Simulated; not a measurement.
# SnI4: a ladder of calculations

Cell of run 1: a structure deposited in the COD, its atoms then relaxed with PBE in this cell.

Space group Pa-3 (No. 205); a = 12.2600 Å.

```
site  Wyckoff  site symmetry       x       y       z
  Sn       8c            .3.  0.1292  0.1292  0.1292
  I9       8c            .3.  0.2565  0.2565  0.2565
 I17      24d              1  0.0051  0.9991  0.2577
```

One atom of each set is listed.

All runs are DFT with the program (plane waves and PAW, scalar-relativistic unless spin–orbit coupling is named, Γ-centred meshes, Fermi–Dirac smearing where given) in this cell.

Run 1: PBE, atoms relaxed; 420 eV, 3×3×3 k-points, smearing 0.02 eV.
Run 2: r2SCAN, at the relaxed atoms; 500 eV, 3×3×3 k-points, smearing 0.02 eV.
Run 3: LDA, at the relaxed atoms; 420 eV, 3×3×3 k-points, smearing 0.02 eV.

```json
{"run": "1", "Sn V_zz (η)": "-0.43 (0.00)", "I9 V_zz (η)": "86.7 (0.00)", "I17 V_zz (η)": "84.9 (0.01)"}
{"run": "2", "Sn V_zz (η)": "-0.42 (0.00)", "I9 V_zz (η)": "85.2 (0.00)", "I17 V_zz (η)": "83.8 (0.01)"}
{"run": "3", "Sn V_zz (η)": "?", "I9 V_zz (η)": "?", "I17 V_zz (η)": "?"}
```

V_zz in 10²¹ V/m².

(1) Estimate the row of run 3.

Results:

(1) Sn: -0.42 (0.00); I9: 87.1 (0.00); I17: 85.2 (0.01). It lies nearest to run 1, from whose tensors on these sites it differs by 0.43 at most (largest principal value of the difference, on I9).

Without spin–orbit coupling the gradients at and beside I can be off by some per cent, at some sites by more. With these PAW files V_zz is typically within 2 to 3 % of all-electron values, but misses above 10 % occur on I, Sn.

Cost: 3 timed runs behind this (inputs of 40 atoms) needed 39 s to 5.7 min of wall time each, on 4 threads of AMD EPYC 9R45 (Zen 5) or Intel Xeon Platinum 8259CL (Skylake/Cascade Lake). Launch command: `dft run input.yaml --threads 4 --pin off --max-ram 10240MiB --backend cpu --events-out ev --progress --plain --runs-dir out`. The hosts were shared, so the times are rough. The program was a development build.
